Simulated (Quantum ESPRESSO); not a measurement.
**O: equation of state with LDA**

Crystal: O.

```xyz
2
Lattice="2.8514 -1.6624 0.0000 2.8514 1.6624 0.0000 -2.3945 0.0000 3.6471" Properties=species:S:1:pos:R:3 pbc="T T T"
O     3.5357    0.0000    3.0797
O    -0.2274    0.0000    0.5674
```

```yaml
Program: Quantum ESPRESSO 7.5
Task: equation of state
Functional: LDA
Potentials_or_basis: GBRV 1.5 LDA
Cutoff: 612 eV
Density_cutoff: 4898 eV
k_mesh: 10 × 10 × 7
Occupations: fermi-dirac, width 0.05 eV
Spin: no spin polarisation
```

```json
{
  "Equilibrium volume": "15.71 Å³/atom (rough: see the caveat)",
  "Bulk modulus at fixed shape and positions": "68 GPa (rough)"
}
```

Energy against volume, from the lowest point:
| volume (Å³/atom) | energy (meV/atom) |
| --- | --- |
| 16.251 | 0.00 |
| 16.596 | 5.87 |
| 16.942 | 14.15 |
| 17.288 | 24.57 |
| 17.634 | 36.91 |
| 17.979 | 50.95 |
| 18.325 | 66.52 |

All runs of the series together: 2.2 min on 2 threads of Arm Neoverse V2 (shared host).

Caveat: spin is off for a triplet molecule; the minimum lies near or beyond the end of the volumes run; the cell was scaled at fixed shape and fractional positions, which overstates the stiffness of a crystal with free parameters, most of all of layers and chains.
